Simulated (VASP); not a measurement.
The system is TiNi.

```
CELL_PARAMETERS angstrom
2.98807 0.00000 0.00000
0.00000 2.98807 0.00000
0.00000 0.00000 2.98807
ATOMIC_POSITIONS crystal
Ni 0.00000 0.00000 0.00000
Ti 0.50000 0.50000 0.50000
```

The cell comes from a database or a generator and needn't be the stable form of this composition.

```yaml
Program: VASP 6.6.1
Task: relaxation of cell and atoms
Functional: PBEsol
Potentials_or_basis: VASP PAW PBE potentials, release 64 (Ni, Ti_sv)
Cutoff: 600 eV
k_mesh: 8 × 8 × 8
Occupations: fermi-dirac, width 0.05 eV
Spin: collinear spin, ferromagnetic start
Starting_moments: "[1.0, 1.0] μB"
```

At the start: pressure -3.4 GPa; volume 13.34 Å³/atom.

**Question.** How do energy, volume and symmetry change on relaxing?

**Answer.** Over 3 steps the energy falls by 2.2 meV/atom and the volume is 13.11 Å³/atom (-1.7 %); space group Pm-3m (No. 221, to 0.05 Å); moment 0.00 μB per cell.

Step by step:
```tsv
step	energy change (eV)	largest force (eV/Å)	pressure (GPa)	volume (Å³)
1	0.0000	0.0000	-3.40	26.68
2	0.0037	0.0000	4.33	25.60
3	-0.0044	0.0000	-0.10	26.23
```

Final structure:
```
CELL_PARAMETERS angstrom
2.97102 0.00000 0.00000
0.00000 2.97102 0.00000
0.00000 0.00000 2.97102
ATOMIC_POSITIONS crystal
Ni 0.00000 0.00000 0.00000
Ti 0.50000 0.50000 0.50000
```

Caveat: the PAW data sets were made with another functional, which shifts forces and pressure a little.

Run time: the PBEsol cell relaxation behind this (2 atoms in its input) took 53 s of wall time on one MPI rank of Intel Xeon Platinum 8259CL (Skylake/Cascade Lake). The command was `mpirun -np 1 vasp_std > vasp.out`. The host was shared with other jobs.
